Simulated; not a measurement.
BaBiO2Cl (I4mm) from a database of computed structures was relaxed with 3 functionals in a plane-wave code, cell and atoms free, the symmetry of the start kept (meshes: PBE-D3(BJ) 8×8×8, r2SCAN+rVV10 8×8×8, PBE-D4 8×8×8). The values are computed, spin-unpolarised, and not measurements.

The r2SCAN+rVV10 result:
```xyz
5
Lattice="-2.0041 2.0041 6.5667 2.0041 -2.0041 6.5667 2.0041 2.0041 -6.5667" Properties=species:S:1:pos:R:3 pbc="T T T"
Ba    0.0000    0.0000   11.3561
Bi    0.0000    0.0000    2.1916
Cl    0.0000    0.0000    6.4195
O     0.0000    2.0041    3.1498
O     2.0041    0.0000    3.1498
```

The symmetry is I4mm (No. 107, tetragonal); a = 4.008 Å, c = 13.133 Å in the conventional setting, 21.10 Å³ an atom. Ba is surrounded by 4 O at 2.59 Å and 4 Cl at 3.27 Å; Bi is surrounded by 4 O at 2.22 Å; Cl is surrounded by 4 Ba at 3.27 Å; O is surrounded by 2 Bi at 2.22 Å and 2 Ba at 2.59 Å.

**Question.** How does the cell change with PBE-D3(BJ)?

**Answer.** a = 4.035 Å, c = 13.159 Å; the volume differs by +1.5 % from r2SCAN+rVV10's. Around Ba lie 4 O at 2.59 Å and 4 Cl at 3.29 Å; around Bi lie 4 O at 2.24 Å; around Cl lie 4 Ba at 3.29 Å (further sites aren't listed).

**Question.** What lattice does PBE-D4 give?

**Answer.** a = 4.035 Å, c = 13.182 Å; the volume differs by +1.7 % from r2SCAN+rVV10's. Around Ba lie 4 O at 2.59 Å and 4 Cl at 3.30 Å; around Bi lie 4 O at 2.24 Å; around Cl lie 4 Ba at 3.30 Å (further sites aren't listed).

Wall times with 5 atoms in the input: PBE band structure, 12 s; PBE-D4 relaxation, 28 s; PBE-D3(BJ) relaxation, 56 s; r2SCAN+rVV10 relaxation, 89 s. They ran on 4 threads of Arm Neoverse V1. Launch command: `dft run input.yaml --threads 4 --pin off --max-ram 5529MiB --backend cpu --events-out ev --progress --plain --runs-dir out`. Each time covers all that its run computed. The hosts were shared, and the program was a development build.
